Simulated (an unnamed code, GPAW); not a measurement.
This is a calculation of Zn2SeS for the unnamed code. Atoms were shifted at random by some hundredths of an Å from the given cell, which wasn't relaxed again for these runs. The cell comes from a database or a generator and needn't be the stable form of this composition.

The input input.yaml:

```yaml
crystal:
  lattice:
    - [3.90928706, 0.0, 0.0]
    - [0.0, 3.90928706, 0.0]
    - [0.0, 0.0, 5.52211514]
  atoms:
    - { symbol: Se, position: [-0.006187, -0.008861, 0.504522] }
    - { symbol: Zn, position: [0.004544, 0.488866, 0.238326] }
    - { symbol: Zn, position: [0.504776, -0.004189, 0.759409] }
    - { symbol: S, position: [0.498494, 0.50406, 0.010046] }
kpoints:
  mp_grid: { grid: [7, 7, 5] }
scf:
  occupations: { method: fermi_dirac, width: 0.05 }
hamiltonian:
  xc: pbesol
  pseudopotentials: { kind: all_electron, lapw: { basis_error: 0.001 } }
output:
  forces: true
  stress: true
  eigenvalues: true
  populations: true
```

Potentials or basis: all-electron LAPW, scalar-relativistic.

Command:

```sh
$ dft run input.yaml --threads 2 --pin off --max-ram 8192MiB --backend cpu --events-out ev --progress --plain --runs-dir out
```

**Question.** Set up the same calculation for GPAW 26.7.0 (ASE script). Potentials or basis there: PAW data sets generated for this functional, cutoff 600 eV.

**Answer.** As run (cutoffs and basis follow the program's own potentials, and thresholds, step limits or extra output files can differ):

Contents of run.py:

```python
from ase import Atoms
from ase.dft.bandgap import bandgap
from ase.io import write
from ase.units import GPa
from gpaw import GPAW, PW, setup_paths

setup_paths.insert(0, '.')

atoms = Atoms(['Se', 'Zn', 'Zn', 'S'],
              cell=[[3.90928706, 0.0, 0.0],
                    [0.0, 3.90928706, 0.0],
                    [0.0, 0.0, 5.52211514]],
              scaled_positions=[[-0.006187, -0.008861, 0.504522],
                                [0.004544, 0.488866, 0.238326],
                                [0.504776, -0.004189, 0.759409],
                                [0.498494, 0.50406, 0.010046]],
              pbc=True)

calc = GPAW(mode=PW(600),
            xc='PBEsol',
            kpts={'size': (7, 7, 5), 'gamma': True},
            occupations={'name': 'fermi-dirac', 'width': 0.05},
            nbands=31,
            convergence={'density': 1e-05, 'energy': 1e-05},
            maxiter=150,
            txt='gpaw.txt')
atoms.calc = calc
energy = atoms.get_potential_energy()
forces = atoms.get_forces()
stress = atoms.get_stress()
calc.write('gs.gpw')
write('result.traj', atoms)
print(f'Energy: {energy:.6f} eV')
print('Forces (eV/A):')
print(forces.round(4))
print('Stress (GPa):', (stress / GPa).round(3))
print('Fermi level:', round(calc.get_fermi_level(), 4), 'eV')
print(f'Gap: {bandgap(calc)[0]:.4f} eV, direct: {bandgap(calc, direct=True)[0]:.4f} eV')
```

Potentials or basis: PAW data sets generated in the run's folder for this functional, pw.

The run is started by

```bash
$ gpaw-setup -f PBEsol S Se Zn
$ OMP_NUM_THREADS=1 python run.py
```

Both were run:

|  | unnamed code | GPAW |
| --- | --- | --- |
| Pressure | -1.0 GPa | -1.1 GPa |
| Largest force | 0.509 eV/Å | 0.512 eV/Å |

Where the unnamed code's input types no cutoff or centring, it takes its own default and a Γ-centred mesh.

Pressure is positive in compression.

Wall times with 4 atoms in the input: PBEsol single point in the unnamed code, 80 s on 2 threads of Intel Xeon 6975P-C (Granite Rapids). Time covers all that its run computed. The hosts were shared, and the unnamed code was a development build.
